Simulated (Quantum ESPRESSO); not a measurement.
# InP under changes of volume

One of the cells (25.728 Å³/atom); the others are scaled copies at fixed shape and fractional positions:

```xyz
4
Lattice="4.1681 0.0000 0.0000 -2.0841 3.6097 0.0000 0.0000 0.0000 6.8400" Properties=species:S:1:pos:R:3 pbc="T T T"
In    0.0000    2.4065    0.0013
In    2.0841    1.2032    3.4213
P     0.0000    2.4065    2.5637
P     2.0841    1.2032    5.9837
```

Measurements of this composition are mostly on another form, of space group No. 216.

```yaml
Program: Quantum ESPRESSO 7.5
Functional: PBEsol
Potentials_or_basis: PseudoDojo 0.4.1 SR PBEsol standard
Cutoff: 952 eV
Density_cutoff: 3810 eV
k_mesh: 7 × 7 × 4
Occupations: fermi-dirac, width 0.05 eV
Spin: no spin polarisation
```

```tsv
volume (Å³/atom)	energy over the lowest point (meV/atom)	pressure (GPa)	gap on the mesh (eV)	largest force (eV/Å)
24.184	13.22	3.7	0.90	0.013
24.699	?	?	?	?
25.213	0.00	0.5	0.67	0.002
25.728	0.45	-0.8	0.55	0.002
26.242	4.94	-2.0	0.44	0.007
26.757	13.03	-3.0	0.34	0.011
27.272	24.32	-4.0	0.23	0.014
```

**Question.** What does the run at 24.699 Å³/atom give?

**Answer.** Energy over the lowest point 4.07 meV/atom; pressure 2.0 GPa; gap on the mesh 0.78 eV; largest force 0.008 eV/Å.

Worked out: A Birch-Murnaghan fit of order 3 (a polynomial in V^(-2/3)) to the other rows has its minimum at 25.41 Å³/atom with B0 = V·E''(V) = 66 GPa and B' = 4.7 at fixed shape and positions, which overstates the stiffness. It gives 4.06 meV/atom at 24.699 Å³/atom, against the run's 4.07, and -dE/dV = 2.0 GPa, against 2.0. A straight line through the other rows of the gap, of slope -5.57 eV per unit of ln V (its deformation potential), gives 0.78 eV, against the run's 0.78.

Energies are extrapolated to zero smearing.

Caveats: spin-orbit coupling is left out, which moves the levels of the heavy elements; an odd mesh through Γ misses points on the zone boundary, where band edges often lie (some runs).

Timing: 7 timed runs behind this (PBEsol single point; inputs of 4 atoms) took 82 to 90 s of wall time each (median 87 s), on one thread of Arm Neoverse V1. Launch command: `OMP_NUM_THREADS=1 pw.x -in pw.in > pw.out`. The hosts were shared, so the times are rough.
